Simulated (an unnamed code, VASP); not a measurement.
# SnS2: VASP beside the unnamed code

File INCAR:

```
SYSTEM = SnS2
PREC = Accurate
ENCUT = 520
EDIFF = 1E-7
ISMEAR = 0
SIGMA = 0.1
LREAL = .False.
LASPH = .True.
NELM = 80
ALGO = Normal
ISIF = 2
LWAVE = .False.
LCHARG = .False.
GGA = PE
IVDW = 12
NBANDS = 35
```

Contents of KPOINTS:

```
Automatic mesh
0
Gamma
  6 6 2
  0 0 0
```

POSCAR

```
SnS2
1.0
    3.6758468805      0.0000000000      0.0000000000
   -1.8379234402      3.1833767789      0.0000000000
    0.0000000000      0.0000000000     12.3389486200
Sn S
2 4
Direct
    0.3333333300      0.6666666700      0.6250100700
    0.6666666700      0.3333333300      0.1250100700
    0.6666666700      0.3333333300      0.7434041200
    0.3333333300      0.6666666700      0.2434041200
    0.0000000000      0.0000000000      0.0065878100
    0.0000000000      0.0000000000      0.5065878100
```

Input for the unnamed code:

```yaml
crystal:
  lattice:
    - [3.6758468805, 0.0, 0.0]
    - [-1.8379234402, 3.1833767789, 0.0]
    - [0.0, 0.0, 12.33894862]
  atoms:
    - { symbol: Sn, position: [0.33333333, 0.66666667, 0.62501007] }
    - { symbol: Sn, position: [0.66666667, 0.33333333, 0.12501007] }
    - { symbol: S, position: [0.66666667, 0.33333333, 0.74340412] }
    - { symbol: S, position: [0.33333333, 0.66666667, 0.24340412] }
    - { symbol: S, position: [0.0, 0.0, 0.00658781] }
    - { symbol: S, position: [0.0, 0.0, 0.50658781] }
basis:
  ecutwfc: 420
kpoints:
  mp_grid: { grid: [6, 6, 2] }
hamiltonian:
  xc: pbe
  dispersion: d3bj
scf:
  occupations: { method: gaussian, width: 0.1 }
output:
  forces: true
  stress: true
  eigenvalues: true
```

Measurements of this composition are mostly on another form, of space group No. 164.

Alike in both runs: task single point; functional PBE; dispersion D3(BJ); k mesh 6 × 6 × 2; occupations gaussian, width 0.1 eV; no spin polarisation.

|  | VASP | unnamed code |
| --- | --- | --- |
| version | VASP 6.6.1 | unnamed code |
| potentials or method | VASP PAW PBE potentials, release 64 (Sn_d, S) | scalar-relativistic, plane waves, PAW |
| plane-wave cutoff (eV) | 520 | 420 |
| valence electrons in the cell | 52 | 52 |

```csv
,VASP,unnamed code,unnamed code less VASP
gap on the k mesh at the Fermi level (eV),1.44,1.43,-0.007
least direct gap on the mesh (eV),1.63,1.63,+0.001
pressure (GPa),0.0,0.1,+0.12
largest component of the traceless stress (GPa),0.23,0.20,-0.026
rms of the force components (eV/Å),0.106,0.109,+0.0031
```

Atom by atom the forces differ by 0.003 eV/Å (rms over components).

Caveats: spin-orbit coupling is left out, which moves the levels of the heavy elements. A k mesh can miss the band edges.

Run times:

- unnamed code: 3.4 s of wall time on 1 thread of an Intel Xeon Platinum 8488C (Sapphire Rapids), started by `dft run input.yaml --threads 1 --pin off --max-ram 3072MiB --backend cpu --events-out ev --progress --plain --runs-dir out`.

Each time is that of a single run on a host shared with other jobs, which can slow it. A run may also have computed things that aren't shown. The unnamed code was a development build. These times show the scale of the cost.
